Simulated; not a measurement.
# Ionic part of the dielectric constant of TlCl at 14 GPa, mode by mode

The calculation used an electronic-structure code, DFT PBE+D3(BJ), scalar-relativistic, plane waves, PAW. Settings: 420 eV plane-wave cutoff, Γ-centred 8×8×8 mesh, fixed occupations. No spin polarisation. Phonons by linear response, acoustic sum rule imposed.

The structure is cubic, space group Fm-3m (No. 225). The conventional cell has a = 5.790 Å, b = 5.790 Å, c = 5.790 Å, α = 90.00°, β = 90.00°, γ = 90.00°. Around Tl (site symmetry m-3m) lie 6 Cl at 2.90 Å. Around Cl (site symmetry m-3m) lie 6 Tl at 2.90 Å.

Spin–orbit coupling is left out, which matters for heavy elements. Other phases may be more stable at this pressure. The run warned that the force constants aren't converged on this k mesh, so the frequencies and all that is formed from them are rough. The bands were filled as in an insulator; under compression the gap may have closed between mesh points.

The primitive cell has V = 48.53 Å³ and ε∞,xx = 7.223. Each polar mode adds Δε = (4.92064×10⁷/V)·S/ν² along x, with S its oscillator strength in e²/amu, ν in cm⁻¹ and V in Å³.

Question: From these modes, find each Δε and ε0,xx.
```json
{"ν (cm⁻¹)": "165.1", "S_xx (e²/amu)": "0.1474"}
```

Answer:
```csv
ν (cm⁻¹),Δε
165.1,5.48
```

The sum is 5.480, so ε0,xx = 12.70; the run's tensor has 12.70.

Question: Where do the longitudinal modes lie for a wave vector along x?

Answer: At 219 cm⁻¹. The Lyddane–Sachs–Teller product Π(ν_LO/ν_TO)² = 1.76 matches ε0/ε∞ = 1.76.

This rock-salt form isn't the usual stable structure of the compound at low pressure.

The PBE+D3(BJ) phonon run behind this took 31 s (wall time) on one thread (processor not recorded). The program was a development build.
